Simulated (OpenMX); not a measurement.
# Sb (I4/mmm) in OpenMX: reference runs

Aim: a first look at Sb with PBE, on the cell as given and on a disturbed one.

All numbers are computed with OpenMX 3.8.5; they aren't measurements. Logs are shortened: lines on timing, memory, paths and dates and some standing lists are left out, and cuts for length are marked.

**1. The structure**

The structure is tetragonal, space group I4/mmm (No. 139). The conventional cell has a = 3.153 Å, b = 3.153 Å, c = 5.424 Å, α = 90.00°, β = 90.00°, γ = 90.00°. Sb (site symmetry 4/mmm) is surrounded by 12 Sb at 3.15 to 3.51 Å.

This isn't the form of Sb at room conditions, which is rhombohedral.

**2. Single point, PBE**

Input file Sb.dat:

```
System.CurrrentDirectory             ./
System.Name                          Sb
DATA.PATH                            ./DFT_DATA13
level.of.stdout                      1
level.of.fileout                     0
Species.Number                       1
<Definition.of.Atomic.Species
  Sb  Sb7.0-s3p2d2           Sb_PBE13
Definition.of.Atomic.Species>

Atoms.Number                         1
Atoms.SpeciesAndCoordinates.Unit     FRAC
<Atoms.SpeciesAndCoordinates
    1  Sb    0.0000000000    0.0000000000    0.0000000000   7.500  7.500
Atoms.SpeciesAndCoordinates>

Atoms.UnitVectors.Unit               Ang
<Atoms.UnitVectors
    -1.5765401831    1.5765401831    2.7119384313
     1.5765401831   -1.5765401831    2.7119384313
     1.5765401831    1.5765401831   -2.7119384313
Atoms.UnitVectors>

scf.XcType                           GGA-PBE
scf.SpinPolarization                 off
scf.ElectronicTemperature            580.226
scf.energycutoff                     500.0
scf.maxIter                          100
scf.EigenvalueSolver                 band
scf.Kgrid                            13 13 13
scf.Mixing.Type                      rmm-diisk
scf.Init.Mixing.Weight               0.05
scf.Min.Mixing.Weight                0.001
scf.Max.Mixing.Weight                0.3
scf.Mixing.History                   25
scf.Mixing.StartPulay                8
scf.criterion                        1.0e-8
scf.stress.tensor                    on
MD.Type                              nomd
```

Potentials or basis: OpenMX 2013 PBE set, Sb7.0-s3p2d2, grid cutoff 500 Ry.

Run with:

```bash
$ openmx Sb.dat -nt 1 > Sb.std
```

Sb.out:

```text
Required cutoff energy (Ryd) for 3D-grids = 500.0000
      Used cutoff energy (Ryd) for 3D-grids = 482.0326, 482.0326, 500.3852
  Num. of grids of a-, b-, and c-axes = 36, 36, 30

  Num.Grid1.    36
  Num.Grid2.    36
  Num.Grid3.    30

  Cell_Volume =    181.947634382163 (Bohr^3)
  GridVol     =      0.004679723107 (Bohr^3)
  Cell vectors (bohr) of the grid cell (gtv)
    gtv_a = -0.082756359890,  0.082756359890,  0.142356125918
    gtv_b =  0.082756359890, -0.082756359890,  0.142356125918
    gtv_c =  0.099307631868,  0.099307631868, -0.170827351102
    |gtv_a| =  0.184289166233
    |gtv_b| =  0.184289166233
    |gtv_c| =  0.221146999480

***********************************************************

***********************************************************
                  SCF history at MD= 1
***********************************************************

   SCF=   1  NormRD=  1.000000000000  Uele= -13.607979539024
   SCF=   2  NormRD=  0.162611710569  Uele= -13.621409361657
   SCF=   3  NormRD=  0.153294073390  Uele= -13.632871073255
   SCF=   4  NormRD=  0.102449990414  Uele= -13.695606972207
   SCF=   5  NormRD=  0.069258139218  Uele= -13.735392631579
   SCF=   6  NormRD=  0.047313145952  Uele= -13.760704100931
   SCF=   7  NormRD=  0.032621457253  Uele= -13.776860524312
   SCF=   8  NormRD=  0.022668847823  Uele= -13.787209445892
   SCF=   9  NormRD=  0.001409871955  Uele= -13.806755245671
   SCF=  10  NormRD=  0.000044328081  Uele= -13.806274735968
   SCF=  11  NormRD=  0.000002423626  Uele= -13.806282539351
   SCF=  12  NormRD=  0.000000071289  Uele= -13.806281207575
   SCF=  13  NormRD=  0.000000003809  Uele= -13.806281300730
   SCF=  14  NormRD=  0.000000000619  Uele= -13.806281300479

***********************************************************
        Total energy (Hartree) at MD = 1
***********************************************************

  Uele.        -13.806281300479

  Ukin.         57.233973004998
  UH0.        -838.863134136997
  UH1.           0.000864421571
  Una.         -43.507964044679
  Unl.         -13.654710951699
  Uxc0.         -8.633710315667
  Uxc1.         -8.633710315667
  Ucore.       769.407147060838
  Uhub.          0.000000000000
  Ucs.           0.000000000000
  Uzs.           0.000000000000
  Uzo.           0.000000000000
  Uef.           0.000000000000
  UvdW           0.000000000000
  Utot.        -86.651245277302

  Note:
[... 19 lines left out ...]
  (see also PRB 72, 045121(2005) for the energy contributions)

  Chemical potential (Hartree)      -0.137658966294

***********************************************************
           Eigenvalues (Hartree) of SCF KS-eq.
***********************************************************

   Chemical Potential (Hatree) =  -0.13765896629364
   Number of States            =  15.00000000000006
   Eigenvalues
              Up-spin           Down-spin

   kloop=0
   k1=  -0.46154 k2=  -0.46154 k3=  -0.46154

    1   -1.21670218459237  -1.21670218459237
    2   -1.21486395659335  -1.21486395659335
    3   -1.21131379511120  -1.21131379511120
    4   -1.21089709161328  -1.21089709161328
    5   -1.21042880811347  -1.21042880811347
    6   -0.47971728292399  -0.47971728292399
    7   -0.33399764418251  -0.33399764418251
    8   -0.09343309813462  -0.09343309813462
    9   -0.08685936673491  -0.08685936673491
   10    0.14817458687008   0.14817458687008
   11    0.14849024681902   0.14849024681902
   12    0.66691928381208   0.66691928381208
   13    0.80186386090660   0.80186386090660
   14    1.08079584876957   1.08079584876957
   15    1.10993225454810   1.10993225454810
   [... 4 higher levels ...]

   kloop=1
   k1=  -0.46154 k2=  -0.46154 k3=  -0.38461

    1   -1.21541911505824  -1.21541911505824
    2   -1.21435095651657  -1.21435095651657
    3   -1.21188216017939  -1.21188216017939
    4   -1.21099209259791  -1.21099209259791
    5   -1.21087267994949  -1.21087267994949
    6   -0.46458646641706  -0.46458646641706
    7   -0.31359539999791  -0.31359539999791
    8   -0.15656329366103  -0.15656329366103
    9   -0.13957864600000  -0.13957864600000
   10    0.23432772962913   0.23432772962913
   11    0.26574968736822   0.26574968736822
   12    0.50246087828357   0.50246087828357
   13    0.56331570010651   0.56331570010651
   14    0.94187631187346   0.94187631187346
   15    0.99313024667831   0.99313024667831
   [... 4 higher levels ...]

   [... 1096 further k-points ...]

   kloop=1098
   k1=   0.00000 k2=  -0.00000 k3=   0.00000

    1   -1.21644212383471  -1.21644212383471
    2   -1.21459962008434  -1.21459962008434
    3   -1.21270629510018  -1.21270629510018
    4   -1.21260907148454  -1.21260907148454
    5   -1.21083307686537  -1.21083307686537
    6   -0.61615871527881  -0.61615871527881
    7    0.03110488171725   0.03110488171725
    8    0.06543433158189   0.06543433158189
    9    0.06547720954800   0.06547720954800
   10    0.24110351931179   0.24110351931179
   11    0.28937126137227   0.28937126137227
   12    0.30851422100543   0.30851422100543
   13    0.30861719044886   0.30861719044886
   14    0.34485804093951   0.34485804093951
   15    1.01735499434980   1.01735499434980
   [... 4 higher levels ...]

***********************************************************
                   Mulliken populations
***********************************************************

  Total spin moment (muB)   0.000000000

                    Up spin      Down spin     Sum           Diff
      1   Sb      7.500000000  7.500000000  15.000000000   0.000000000

 Sum of MulP: up   =     7.50000 down          =     7.50000
              total=    15.00000 ideal(neutral)=    15.00000

  Decomposed Mulliken populations

    1   Sb          Up spin      Down spin     Sum           Diff
            multiple
  s           0    0.913052731  0.913052731   1.826105462   0.000000000
   sum over m      0.913052731  0.913052731   1.826105462   0.000000000
  s           1    0.050868225  0.050868225   0.101736449   0.000000000
   sum over m      0.050868225  0.050868225   0.101736449   0.000000000
  s           2   -0.000480727 -0.000480727  -0.000961454   0.000000000
   sum over m     -0.000480727 -0.000480727  -0.000961454   0.000000000
   sum over m+mul  0.963440228  0.963440228   1.926880457   0.000000000
  px          0    0.413288890  0.413288890   0.826577781   0.000000000
  py          0    0.413288424  0.413288424   0.826576849   0.000000000
  pz          0    0.409721566  0.409721566   0.819443131   0.000000000
   sum over m      1.236298881  1.236298881   2.472597761   0.000000000
  px          1   -0.009126471 -0.009126471  -0.018252942   0.000000000
  py          1   -0.009126522 -0.009126522  -0.018253043   0.000000000
  pz          1   -0.008502731 -0.008502731  -0.017005462   0.000000000
   sum over m     -0.026755724 -0.026755724  -0.053511447   0.000000000
   sum over m+mul  1.209543157  1.209543157   2.419086314   0.000000000
  d3z^2-r^2   0    0.999988017  0.999988017   1.999976034   0.000000000
  dx^2-y^2    0    0.999604434  0.999604434   1.999208867   0.000000000
  dxy         0    1.000002175  1.000002175   2.000004350   0.000000000
  dxz         0    0.999838491  0.999838491   1.999676982   0.000000000
  dyz         0    0.999838491  0.999838491   1.999676981   0.000000000
   sum over m      4.999271607  4.999271607   9.998543214   0.000000000
  d3z^2-r^2   1    0.068737678  0.068737678   0.137475357   0.000000000
  dx^2-y^2    1    0.086809015  0.086809015   0.173618030   0.000000000
  dxy         1    0.047572485  0.047572485   0.095144969   0.000000000
  dxz         1    0.062312873  0.062312873   0.124625747   0.000000000
  dyz         1    0.062312957  0.062312957   0.124625913   0.000000000
   sum over m      0.327745008  0.327745008   0.655490016   0.000000000
   sum over m+mul  5.327016615  5.327016615  10.654033229   0.000000000

***********************************************************
       xyz-coordinates (Ang) and forces (Hartree/Bohr)
***********************************************************

<coordinates.forces
  1
    1    Sb     0.00000   0.00000   0.00000   0.000000000000  0.000000000000 -0.000000000000
coordinates.forces>

***********************************************************
       Fractional coordinates of the final structure
***********************************************************

     1     Sb     0.00000000000000   0.00000000000000   0.00000000000000
```

Run time: 40 s. Hardware: 1 thread of Arm Neoverse V1, shared host; peak memory 0.45 GiB.

Results:

- Free energy: -2357.9049 eV
- Pressure: 4.4 GPa
- Band gap on the k mesh: none (metal or under the smearing width)

Caveat: the basis of atomic orbitals isn't converged, which shifts pressures, moduli and gaps. The run has no spin-orbit coupling, so splittings on Sb are missing.

**3. Single point, PBE (cell strained at random at fixed volume)**

Changes to Sb.dat since step 2:

```diff
@@ -13,3 +13,3 @@
 <Atoms.SpeciesAndCoordinates
-    1  Sb    0.0000000000    0.0000000000    0.0000000000   7.500  7.500
+    1  Sb    0.0177470000    0.0046650000    0.0170070000   7.500  7.500
 Atoms.SpeciesAndCoordinates>
@@ -18,5 +18,5 @@
 <Atoms.UnitVectors
-    -1.5765401831    1.5765401831    2.7119384313
-     1.5765401831   -1.5765401831    2.7119384313
-     1.5765401831    1.5765401831   -2.7119384313
+    -1.5775790000    1.5802120000    2.7118280000
+     1.5669920000   -1.5442780000    2.6847840000
+     1.6042890000    1.5709880000   -2.6909380000
 Atoms.UnitVectors>
```

Potentials or basis: OpenMX 2013 PBE set, Sb7.0-s3p2d2, grid cutoff 500 Ry.

Run with:

```bash
$ openmx Sb.dat -nt 1 > Sb.std
```

Run time: 40 s. Hardware: 1 thread of Arm Neoverse V1, shared host; peak memory 0.45 GiB.

Results (log left out):

| Quantity | Value |
| --- | --- |
| Free energy | -2357.9044 eV |
| Pressure | 4.3 GPa |
| Band gap on the k mesh | none (metal or under the smearing width) |

Caveat: the basis of atomic orbitals isn't converged, which shifts pressures, moduli and gaps.
